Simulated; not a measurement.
AgI, space group Fm-3m, cell relaxations under several functionals

With the program's Python interface.

Contents of `agi.extxyz`:
```text
2
Lattice="0.0 2.9285 2.9285 2.9285 0.0 2.9285 2.9285 2.9285 0.0" Properties=species:S:1:pos:R:3 pbc="T T T"
Ag    2.92850000    2.92850000    2.92850000
I     0.00000000    0.00000000    0.00000000
```

At the Python prompt:
```pycon
>>> from dataclasses import dataclass
>>> import dft as az
>>> import numpy as np
>>> @dataclass
... class Options:
...     mesh: tuple[int, ...] = (6, 6, 6)
...     occupations: str = "Fixed"
...
>>> opts = Options()
>>> def edges_and_angles(cell):
...     cell = np.asarray(cell)
...     a, b, c = np.linalg.norm(cell, axis=1)
...     cosines = cell[1] @ cell[2] / (b * c), cell[0] @ cell[2] / (a * c), cell[0] @ cell[1] / (a * b)
...     return (a, b, c, *np.degrees(np.arccos(cosines)))
...
>>> agi = az.Crystal.from_extxyz("agi.extxyz")
>>> agi.resolved().tree()["lattice"]
((0.0, 2.9285, 2.9285), (2.9285, 0.0, 2.9285), (2.9285, 2.9285, 0.0))
>>> calculation = agi.calculation().kpoints(mesh=opts.mesh).occupations(opts.occupations).relax(cell=True)
>>> levels = [("blyp", "d3bj"), ("pbesol", "d3bj"), ("lda", "none")]
>>> print("level            a       b       c    alpha   beta  gamma  V/atom  steps")
level            a       b       c    alpha   beta  gamma  V/atom  steps
>>> for name, dispersion in levels:
...     seen = []
...     run = calculation.functional(name, dispersion=dispersion).session().plan()
...     out = run.execute(on_event=lambda e: seen.append(e) if e["event"] == "relax_step" else None)
...     cell = out.lattice.cell_ang
...     label = name if dispersion == "none" else f"{name}+{dispersion}"
...     print("{:13s} {:7.4f} {:7.4f} {:7.4f} {:6.2f} {:6.2f} {:6.2f}".format(label, *edges_and_angles(cell)), f"{abs(np.linalg.det(cell)) / len(out.lattice.sites):7.3f} {len(seen):5d}")
...
DeckWarning: basis.ecutwfc = 420 eV, auto-derived from the records' recommended cutoffs: set by Ag (normal level)
blyp+d3bj      4.2810  4.2810  4.2810  60.00  60.00  60.00  27.739     5
pbesol+d3bj    4.1663  4.1663  4.1663  60.00  60.00  60.00  25.569     4
lda            4.1744  4.1744  4.1744  60.00  60.00  60.00  25.718     4
```

From smallest to largest: PBEsol+D3BJ (25.57 Å³ an atom, +1.8 % against the start), LDA (25.72 Å³ an atom, +2.4 % against the start) and BLYP+D3BJ (27.74 Å³ an atom, +10.4 % against the start). The spread is 8.5 % in volume.

Forces vanish by symmetry, so the ions can't move, and the end may be a saddle. Edges and angles are those of the cell as typed, here a primitive one, not of the conventional cell. This is a high-temperature or high-pressure form, not the ambient phase. The starting cell is as deposited in a crystallographic database; the results hold for this polymorph, which needn't be the stable one. Warnings are shown shortened and without file and line. Wall time of the script: 12 s on 1 thread of Intel(R) Xeon(R) Processor @ 2.30GHz (shared host), peak memory 0.53 GiB.
